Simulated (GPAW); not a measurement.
# CrN (P-6m2) in GPAW: single point with r2SCAN

Aim: the single point of CrN with r2SCAN.

Program: GPAW 26.7.0. These are calculated values, not measurements. Logs are shortened: lines on timing, memory, paths and dates and some standing lists are left out, and cuts for length are marked. The log counts tension as positive stress, the text compression.

### 1 Starting point

It takes space group P-6m2 (No. 187, hexagonal). The conventional cell has a = 2.672 Å, b = 2.672 Å, c = 2.579 Å, α = 90.00°, β = 90.00°, γ = 120.00°. Around Cr (site symmetry -6m2) lie 6 N at 2.01 Å. Around N (site symmetry -6m2) lie 6 Cr at 2.01 Å.

The cell comes from a database or a generator and needn't be the stable form of this composition.

### 2 Single point, r2SCAN, collinear spin, ferromagnetic start

run.py reads:

```python
from ase.dft.bandgap import bandgap
from ase.io import read, write
from ase.units import GPa
from gpaw import GPAW, PW

atoms = read('CrN.cif')
atoms.set_initial_magnetic_moments([4.0, 0.0])

calc = GPAW(mode=PW(550),
            xc='MGGA_X_R2SCAN+MGGA_C_R2SCAN',
            kpts={'size': (9, 9, 8), 'gamma': True},
            occupations={'name': 'fermi-dirac', 'width': 0.05},
            nbands=15,
            maxiter=120,
            txt='gpaw.txt')
atoms.calc = calc
energy = atoms.get_potential_energy()
forces = atoms.get_forces()
stress = atoms.get_stress()
calc.write('gs.gpw')
write('result.traj', atoms)
print(f'Energy: {energy:.6f} eV')
print('Forces (eV/A):')
print(forces.round(4))
print('Stress (GPa):', (stress / GPa).round(3))
print('Moments:', calc.get_magnetic_moments().round(3))
print('Fermi level:', round(calc.get_fermi_level(), 4), 'eV')
print(f'Gap: {bandgap(calc)[0]:.4f} eV, direct: {bandgap(calc, direct=True)[0]:.4f} eV')
```

CrN.cif reads:

```cif
data_CrN
_cell_length_a 2.67178567
_cell_length_b 2.67178567
_cell_length_c 2.57894308
_cell_angle_alpha 90.00000000
_cell_angle_beta 90.00000000
_cell_angle_gamma 120.00000000
_space_group_name_H-M_alt 'P-6m2'
_space_group_name_Hall 'P -6 2'
_space_group_IT_number 187
loop_
_space_group_symop_operation_xyz
'x,y,z'
'-x+y,-x,-z'
'-y,x-y,z'
'x,y,-z'
'-x+y,-x,z'
'-y,x-y,-z'
'-y,-x,-z'
'x,x-y,z'
'-x+y,y,-z'
'-y,-x,z'
'x,x-y,-z'
'-x+y,y,z'
loop_
_atom_site_label
_atom_site_type_symbol
_atom_site_symmetry_multiplicity
_atom_site_Wyckoff_symbol
_atom_site_fract_x
_atom_site_fract_y
_atom_site_fract_z
_atom_site_occupancy
Cr1 Cr 1 f 0.6666666667 0.3333333333 0.5000000000 1
N1 N 1 c 0.3333333333 0.6666666667 0.0000000000 1
```

Potentials or basis: GPAW PAW data sets (gpaw-data 1.2.1), pw.

Command:

```console
$ OMP_NUM_THREADS=1 python run.py
```

gpaw.txt:

```text
__  _  _
 | _ |_)|_||  |
 |__||  | ||/\| - 26.7.0

Input parameters:
  mode=PW(ecut=550.0),
  kpts=MonkhorstPack(size=(9, 9, 8), gamma=True),
  maxiter=120,
  nbands=15,
  occupations=Occupations(name='fermi-dirac', width=0.05),
  xc=XC(name='MGGA_X_R2SCAN+MGGA_C_R2SCAN')

Diagonalizing LCAO Hamiltonian
Converting LCAO to pw mode

          Cr
        N

Atoms  # Å, Bohr magnetons
|   | symbol |         x |        y |        z |    initial magnetic moments |
|---|--------|-----------|----------|----------|-----------------------------|
| 0 |     Cr |  1.335893 | 0.771278 | 1.289472 | ( 0.0000,  0.0000,  4.0000) |
| 1 |      N | -0.000000 | 1.542556 | 0.000000 | ( 0.0000,  0.0000,  0.0000) |

Unit cell  # Å
| periodic |         x |        y |        z |  lengths |     angles |
|----------|-----------|----------|----------|----------|------------|
|      yes |  2.671786 | 0.000000 | 0.000000 | 2.671786 |  90.000000 |
|      yes | -1.335893 | 2.313834 | 0.000000 | 2.671786 |  90.000000 |
|      yes |  0.000000 | 0.000000 | 2.578943 | 2.578943 | 120.000000 |

Number of symmetries: 12
Symmetry operations  # r_c * U_cc + t_c -> r_c
|    | kind |            matrix            |
|----|------|------------------------------|
|  0 |  σ   |  1, 1, 0,  0,-1, 0,  0, 0, 1 |
|  1 |  C2  |  1, 1, 0,  0,-1, 0,  0, 0,-1 |
|  2 |  E   |  1, 0, 0,  0, 1, 0,  0, 0, 1 |
|  3 |  σ   |  1, 0, 0,  0, 1, 0,  0, 0,-1 |
|  4 |  C3  |  0, 1, 0, -1,-1, 0,  0, 0, 1 |
|  5 |  S3  |  0, 1, 0, -1,-1, 0,  0, 0,-1 |
|  6 |  σ   |  0,-1, 0, -1, 0, 0,  0, 0, 1 |
|  7 |  C2  |  0,-1, 0, -1, 0, 0,  0, 0,-1 |
|  8 |  σ   | -1, 0, 0,  1, 1, 0,  0, 0, 1 |
|  9 |  C2  | -1, 0, 0,  1, 1, 0,  0, 0,-1 |
| 10 |  C3  | -1,-1, 0,  1, 0, 0,  0, 0, 1 |
| 11 |  S3  | -1,-1, 0,  1, 0, 0,  0, 0,-1 |

BZ-sampling:
  Number of BZ points: 648
  Number of IBZ points: 60

  Monkhorst-Pack size: [9, 9, 8]
  Monkhorst-Pack shift: [0.0, 0.0, 0.0625]

K-points  # in reciprocal-cell coordinates
|     |                                coordinates |     weight |
|-----|--------------------------------------------|------------|
|   0 | (  0.00000000,   0.00000000,   0.00000000) | 0.00154321 |
|   1 | (  0.00000000,   0.00000000,   0.12500000) | 0.00308642 |
|   2 | (  0.00000000,   0.00000000,   0.25000000) | 0.00308642 |
|   3 | (  0.00000000,   0.00000000,   0.37500000) | 0.00308642 |
|   4 | (  0.00000000,   0.00000000,   0.50000000) | 0.00154321 |
|   5 | (  0.11111111,   0.00000000,   0.00000000) | 0.00925926 |
|   6 | (  0.11111111,   0.00000000,   0.12500000) | 0.01851852 |
|   7 | (  0.11111111,   0.00000000,   0.25000000) | 0.01851852 |
|   8 | (  0.11111111,   0.00000000,   0.37500000) | 0.01851852 |
|   9 | (  0.11111111,   0.00000000,   0.50000000) | 0.00925926 |
| ... |                                            |            |
|  59 | (  0.44444444,   0.44444444,   0.50000000) | 0.00925926 |

Plane wave coefficients: 480
Cutoff: 550.0 eV

Spin-components: 2 (collinear spins)
Bands:           15
Projectors:      11
Spin-degeneracy: 1
Datatype:        complex128

Parallelization:
  kpt:    1
  domain: 1
  band:   1

Density:
  Valence electrons: 11.0
  Components: 2
  Grid points: [15 15 14]
  Charge: 0.0  # |e|

Potential:
  Grid points: [15 15 14]

species:
  Cr:
    name:    Chromium
    Z:       24.0
    valence: 6
    core:    18
    charge:  0.0  # [|e|]
    compensation charges:
      type: gauss
      rc: 0.35  # [Å]
      lmax: 2
    cutoffs:
      filter: 2.14  # [Å]
      core: 3.04  # [Å]
    projectors
    | kind |    occ | energy [eV] | rcut [Å] |
    |------|--------|-------------|----------|
    |   4s |  1.000 |      -4.007 |    1.164 |
    |   4p |  0.000 |      -0.989 |    1.217 |
    |   3d |  5.000 |      -2.913 |    1.111 |
    |    s |        |      23.205 |    1.164 |
    |    p |        |      26.223 |    1.217 |
    |    d |        |      24.299 |    1.111 |

    Using partial waves for Cr as LCAO basis

  N:
    name:    Nitrogen
    Z:       7.0
    valence: 5
    core:    2
    charge:  0.0  # [|e|]
    compensation charges:
      type: gauss
      rc: 0.18  # [Å]
      lmax: 2
    cutoffs:
      filter: 1.11  # [Å]
      core: 0.96  # [Å]
    projectors
    | kind |    occ | energy [eV] | rcut [Å] |
    |------|--------|-------------|----------|
    |   2s |  2.000 |     -18.583 |    0.603 |
    |   2p |  3.000 |      -7.089 |    0.529 |
    |    s |        |       8.629 |    0.603 |
    |    p |        |      20.123 |    0.529 |
    |    d |        |       0.000 |    0.577 |

    Using partial waves for N as LCAO basis

Reference energy: -30064.098954  # eV

eigensolver:
  PPCG
  Converge bands: occupied
  niter=2

density mixing:
  MSR1-Mixer
  Pratt-step length: 0.05
  Maximum mixing coefficient: 0.75
  Old densities: 10
  SVD Regularization: 0.005
  Good broyden scale: 1.0
  Trust region scale: 1.0
  Backstep threshold: 4.0
  History deletion threshold: 6.0
  Fourier metric: weight=20.0, sigma=0.015

occupation numbers:
  Fermi-Dirac:
    width: 0.0500  # eV

poisson solver:
  ecut: 4400.0  # eV

xc functional:
  name: MGGA_X_R2SCAN+MGGA_C_R2SCAN with 2 nearest neighbor stencil

convergence criteria:
- Maximum [total energy] change in last 3 cyles: 0.0005 eV / valence electron
- Maximum integral of absolute [dens]ity change: 0.0001 electrons / valence electron
- Maximum integral of absolute [eigenst]ate change: 4e-08 eV^2 / valence electron
maximum number of iterations: 120

SCF iterations
|iter     | |      energy | eigst |  dens |  magmom |
|---------|-|-------------|-------|-------|---------|
|iter:   1| |  -25.135839 | +0.11 |       |  +3.9881|
|iter:   2| |  -22.987110 | -1.13 | -0.53 |  +3.9069|
|iter:   3| |  -23.084790 | -1.02 | -0.59 |  +3.4209|
|iter:   4| |  -23.388514 | -2.03 | -0.82 |  +2.9147|
|iter:   5| |  -23.789386 | -1.99 | -0.91 |  +1.9622|
|iter:   6| |  -24.010911 | -1.72 | -1.02 |  +0.2487|
|iter:   7| |  -24.090272 | -2.14 | -1.11 |  +0.9333|
|iter:   8| |  -24.129184 | -2.87 | -1.44 |  +0.9355|
|iter:   9| |  -24.153726 | -2.71 | -1.66 |  +0.5589|
|iter:  10| |  -24.149339 | -3.03 | -1.87 |  +0.4129|
|iter:  11| |  -24.159607 | -3.45 | -1.88 |  +0.4922|
|iter:  12| |  -24.161912 | -3.89 | -2.30 |  +0.5768|
|iter:  13| |  -24.161877c| -5.07 | -2.63 |  +0.5859|
|iter:  14| |  -24.161792c| -5.08 | -2.73 |  +0.5698|
|iter:  15| |  -24.161779c| -6.39 | -3.56 |  +0.5677|
|iter:  16| |  -24.161763c| -6.49 | -3.86 |  +0.5667|
|iter:  17| |  -24.161762c| -8.15c| -4.39c|  +0.5664|

Converged in 17 steps
Energy contributions relative to reference atoms: (reference = -30064.098954)

Energy contributions:
  Kinetic:          -9.396740
  Coulomb:           3.897604
  Zero:              0.206210
  External:          0.000000
  Xc:              -18.865006
  Entropy:          -0.007660
  Spinorbit:         0.000000
  ----------------------------
  Free energy:     -24.165592
  Extrapolated:    -24.161762

dipole moment: (1.539411, -0.888762, -6.421076)  # |e|*Ang

Total magnetic moment: (0.000000, 0.000000, 0.566384)

Local magnetic moments
|        x |        y |         z |
|----------|----------|-----------|
| 0.000000 | 0.000000 |  0.652821 |  # Cr   0
| 0.000000 | 0.000000 | -0.051383 |  # N    1

Fermi level: 13.378
Eigenvalues  # (at kpt = [0.000, 0.000, 0.000])
| band index |      eig [eV] | occ [0-1] |      eig [eV] | occ [0-1] |
|------------|---------------|-----------|---------------|-----------|
|          0 |        -6.466 |     1.000 |        -6.604 |     1.000 |
|          1 |         8.361 |     1.000 |         8.603 |     1.000 |
|          2 |         8.361 |     1.000 |         8.604 |     1.000 |
|          3 |         8.979 |     1.000 |         9.267 |     1.000 |
|          4 |        10.741 |     1.000 |        10.571 |     1.000 |
|          5 |        13.009 |     0.999 |        14.185 |     0.000 |
|          6 |        13.009 |     0.999 |        14.186 |     0.000 |
|          7 |        15.625 |     0.000 |        15.985 |     0.000 |
|          8 |        15.625 |     0.000 |        15.986 |     0.000 |
|          9 |        19.745 |     0.000 |        19.697 |     0.000 |
|         10 |        21.224 |     0.000 |        21.937 |     0.000 |
|         11 |        21.484 |     0.000 |        22.238 |     0.000 |
|         12 |        21.484 |     0.000 |        22.238 |     0.000 |
|         13 |        29.416 |     0.000 |        29.676 |     0.000 |
|         14 |        29.881 |     0.000 |        30.172 |     0.000 |

No gap
No difference between direct/indirect transitions

Forces  # eV/Ang
|       x |       y |       z |
|---------|---------|---------|
| 0.00000 | 0.00000 | 0.00000 |  # Cr   0
| 0.00000 | 0.00000 | 0.00000 |  # N    1

Stress tensor  # eV/Ang^3
|        x |        y |        z |
|----------|----------|----------|
| 0.058315 | 0.000000 | 0.000000 |
| 0.000000 | 0.058315 | 0.000000 |
| 0.000000 | 0.000000 | 0.070431 |

# Writing to gs.gpw (mode='')
```

It took 2.5 min on 1 thread of Intel Xeon Platinum 8175M at 2.50GHz (Skylake/Cascade Lake), shared host; peak memory 0.23 GiB.

These settings aren't checked as converged: the numbers below hold their error.

What came out:

```
Free energy            : -24.1656 eV
Pressure               : -10.0 GPa
Band gap on the k mesh : none (metal or under the smearing width)
Net moment             : 0.57 μB per cell
Site moments           : Cr +0.65; N -0.05 μB
```

Caveat: the cutoff is short for stress and forces, so pressures can be off by a GPa or more; the PAW data sets were made with another functional, which shifts forces and pressure a little; the moment fell far below its start of 4 μB, so a state of higher moment may lie lower in energy; a cell with one magnetic atom can't hold antiferromagnetic order, which such compounds often take.
